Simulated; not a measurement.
# YSi2Ni2: non-collinear starts, part 3 of 3

Does any canted or spiral arrangement of moments in YSi2Ni2 lie below the collinear ones? The cell is run from 10 starts. System: YSi₂Ni₂, the deposited crystal structure (space group I4/mmm, primitive cell doubled); the cell holds 10 atoms. Source: COD entry 1537760.

DFT PBE, PAW, plane waves, scalar-relativistic. Earlier steps stand in the parts before.

## (10) Parallel moments fanned out by 50 degrees

The input, input.yaml:

```yaml
crystal:
  lattice:
    - [-1.9795, 1.9795, 4.775]
    - [1.9795, -1.9795, 4.775]
    - [3.959, 3.959, -9.55]
  atoms:
    - { symbol: Si, position: [0.37, 0.37, 0.0] }
    - { symbol: Si, position: [0.37, 0.37, 0.5] }
    - { symbol: Si, position: [0.63, 0.63, 0.0] }
    - { symbol: Si, position: [0.63, 0.63, 0.5] }
    - { symbol: Ni, position: [0.75, 0.25, 0.25], spin: 2.0, spin_axis: [1.532, 0.0, 1.286] }
    - { symbol: Ni, position: [0.75, 0.25, 0.75], spin: 2.0, spin_axis: [-1.532, 0.0, 1.286] }
    - { symbol: Ni, position: [0.25, 0.75, 0.25], spin: 2.0, spin_axis: [1.532, 0.0, 1.286] }
    - { symbol: Ni, position: [0.25, 0.75, 0.75], spin: 2.0, spin_axis: [-1.532, 0.0, 1.286] }
    - { symbol: "Y", position: [0.0, 0.0, 0.0] }
    - { symbol: "Y", position: [0.0, 0.0, 0.5] }
hamiltonian:
  xc: pbe
  pseudopotentials: { kind: paw }
  noncollinear_xc: locally_collinear
basis:
  ecutwfc: 420
kpoints:
  mp_grid: { grid: [3, 3, 2] }
scf:
  occupations: { method: fermi_dirac, width: 0.1 }
  lower_state_search: "off"
  max_iter: 150
output:
  forces: true
  stress: true
magnetization:
  noncollinear: true
```

The run is started by

```console
$ dft run input.yaml --threads 4 --pin off --max-ram 9216MiB --backend cpu --events-out ev --progress --plain --runs-dir out
```

Standard output (excerpt; [...] marks lines left out):

```text
[... 25 lines as in an earlier run ...]
Starting moments: Σ|m| = 8 μB on 4 of 10 sites
[... 2 lines as in an earlier run ...]
SCF iter   1: F=—  HF=-33606.538050 eV  |F-HF|=—  |Δ(HF+E_count)|=         —  Δρ=1.25e-1  dr2=5.77e0  dr2_m=8.38e0  ethr=3.10e-3  |M|=2.20e0 ∫|m|=3.69e0 μB  |m|>n=0.0e0 m-floor=0.0e0 τ_xc=1.0e-3  β_m=0.30  ⟨swp⟩=5.9  Hψ=3920  notcnv=0  defer=8
[...]
[... 1 line as in an earlier run ...]
[...]
WARN: the starting moments were not kept: the SCF closed with an absolute magnetisation of 5.5e-6 μB, where they sum to 8 μB in size (4 sites). That is at most 0.1 of that sum. Measured as dr2_m measures the in/out step, that magnetisation stands 1.3e-12 eV from none, at or under the [...]
  site 4: m = (-0.0000, -0.0000, +0.0000) μB, |m| = 0.0000 μB  (R = 0.94 Å)
  site 5: m = (+0.0000, +0.0000, +0.0000) μB, |m| = 0.0000 μB  (R = 0.94 Å)
  site 6: m = (-0.0000, +0.0000, +0.0000) μB, |m| = 0.0000 μB  (R = 0.94 Å)
  site 7: m = (+0.0000, -0.0000, +0.0000) μB, |m| = 0.0000 μB  (R = 0.94 Å)
  site 8: m = (-0.0000, +0.0000, +0.0000) μB, |m| = 0.0000 μB  (R = 1.26 Å)
  site 9: m = (+0.0000, -0.0000, +0.0000) μB, |m| = 0.0000 μB  (R = 1.26 Å)
Free energy (F): -33608.069672 eV
[...]
E sigma→0 (E₀):  -33607.945182 eV
Entropy (-TS):   -0.248980 eV (-24.898 meV/atom)
Fermi energy:    13.363715 eV
[... 32 lines left out: energy terms, forces, stress ...]
```

Run time: 33 s. Hardware: 4 threads of Arm Neoverse V1, shared host; peak memory 1.4 GiB.

Final moments: no moments. The energy is that of step 2 within 0.2 meV/atom.

## (11) Moments in random directions, preconditioner LDOS

The input, input.yaml:

```yaml
crystal:
  lattice:
    - [-1.9795, 1.9795, 4.775]
    - [1.9795, -1.9795, 4.775]
    - [3.959, 3.959, -9.55]
  atoms:
    - { symbol: Si, position: [0.37, 0.37, 0.0] }
    - { symbol: Si, position: [0.37, 0.37, 0.5] }
    - { symbol: Si, position: [0.63, 0.63, 0.0] }
    - { symbol: Si, position: [0.63, 0.63, 0.5] }
    - { symbol: Ni, position: [0.75, 0.25, 0.25], spin: 2.0, spin_axis: [0.192, -1.06, 1.685] }
    - { symbol: Ni, position: [0.75, 0.25, 0.75], spin: 2.0, spin_axis: [-1.27, -1.54, -0.127] }
    - { symbol: Ni, position: [0.25, 0.75, 0.25], spin: 2.0, spin_axis: [-1.945, -0.34, -0.319] }
    - { symbol: Ni, position: [0.25, 0.75, 0.75], spin: 2.0, spin_axis: [1.227, -1.579, 0.045] }
    - { symbol: "Y", position: [0.0, 0.0, 0.0] }
    - { symbol: "Y", position: [0.0, 0.0, 0.5] }
hamiltonian:
  xc: pbe
  pseudopotentials: { kind: paw }
  noncollinear_xc: locally_collinear
basis:
  ecutwfc: 420
kpoints:
  mp_grid: { grid: [3, 3, 2] }
scf:
  occupations: { method: fermi_dirac, width: 0.1 }
  lower_state_search: "off"
  max_iter: 150
  mixing: { preconditioner: ldos }
output:
  forces: true
  stress: true
  write_density: true
  write_potential: true
  elf: true
  volumetric_format: npy
magnetization:
  noncollinear: true
```

The run is started by

```console
$ dft run input.yaml --threads 4 --pin off --max-ram 9216MiB --backend cpu --events-out ev --progress --plain --runs-dir out
```

Standard output (excerpt; [...] marks lines left out):

```text
[... 25 lines as in an earlier run ...]
Starting moments: Σ|m| = 8 μB on 4 of 10 sites
[... 2 lines as in an earlier run ...]
spin=Noncollinear: LDOS preconditioning applied to the charge; magnetization (m_x, m_y, m_z) channels mix plain (no charge-response kernel on spin).
SCF iter   1: F=—  HF=-33606.522949 eV  |F-HF|=—  |Δ(HF+E_count)|=         —  Δρ=1.07e-1  dr2=5.66e0  dr2_m=8.61e0  ethr=3.10e-3  |M|=2.15e0 ∫|m|=3.65e0 μB  |m|>n=0.0e0 m-floor=0.0e0 τ_xc=7.7e-4  β_m=0.30  ⟨swp⟩=5.8  Hψ=5866  notcnv=0  defer=8
[...]
WARN: the starting moments were not kept: the SCF closed with an absolute magnetisation of 1.4e-5 μB, where they sum to 8 μB in size (4 sites). That is at most 0.1 of that sum. Measured as dr2_m measures the in/out step, that magnetisation stands 6.7e-11 eV from none, at or under the [...]
  site 4: m = (+0.0000, -0.0000, +0.0000) μB, |m| = 0.0000 μB  (R = 0.94 Å)
  site 5: m = (+0.0000, -0.0000, +0.0000) μB, |m| = 0.0000 μB  (R = 0.94 Å)
  site 6: m = (+0.0000, -0.0000, +0.0000) μB, |m| = 0.0000 μB  (R = 0.94 Å)
  site 7: m = (+0.0000, -0.0000, +0.0000) μB, |m| = 0.0000 μB  (R = 0.94 Å)
  site 8: m = (+0.0000, -0.0000, +0.0000) μB, |m| = 0.0000 μB  (R = 1.26 Å)
  site 9: m = (+0.0000, -0.0000, +0.0000) μB, |m| = 0.0000 μB  (R = 1.26 Å)
Free energy (F): -33608.069672 eV
[...]
E sigma→0 (E₀):  -33607.945182 eV
Entropy (-TS):   -0.248980 eV (-24.898 meV/atom)
Fermi energy:    13.363717 eV
[... 37 lines left out: energy terms, forces, stress, bands ...]
```

It took 67 s on 4 threads of Arm Neoverse V1, shared host; peak memory 1.5 GiB.

End: no moments. The energy is that of step 2 within 0.2 meV/atom.

## (12) All ends together

```tsv
step	start	iterations	end	above lowest (meV/atom)
2	parallel moments along z	18	one moment or none	0.0
3	opposed moments ++-- along z	17	one moment or none	0.0
4	four moments along the body diagonals	19	one moment or none	0.0
5	moments in random directions	27	one moment or none	0.0
6	moments ++-- canted by 20 degrees	18	one moment or none	0.0
7	moments in random directions	25	one moment or none	0.0
8	opposed moments +-+- along z	18	one moment or none	0.0
9	opposed moments +--+ along z	18	one moment or none	0.0
10	parallel moments fanned out by 50 degrees	20	one moment or none	0.0
11	moments in random directions, preconditioner LDOS	20	one moment or none	0.0
```

The 10 runs of this session took 6.7 min in all, from 26 s to 68 s each.

Decimal logarithm of the largest residual (eV) by iteration, counted through all cycles of a run (1 of the 10 runs):

```tsv
iteration	step 2
1	0.9
2	1.0
3	0.7
4	0.4
5	0.3
6	0.1
7	0.0
9	-0.3
10	-0.5
12	-2.5
13	-2.6
15	-4.3
16	-6.4
18	-9.7
```

## (13) Outcome

This closing draws on all 3 parts.

| quantity | value |
| --- | --- |
| lowest end | no moments |
| reached by | 10 of 10 starts |
| parallel start | 0.0 meV/atom above the lowest |
| spread of the ends | 0.0 meV/atom |

**Reading.** All converged runs end at the same energy. Only arrangements that fit this cell were tried. The mesh is coarse, so energy differences (and at times their sign) aren't converged. The mesh has less symmetry than the lattice, which lowers the symmetry of the run.
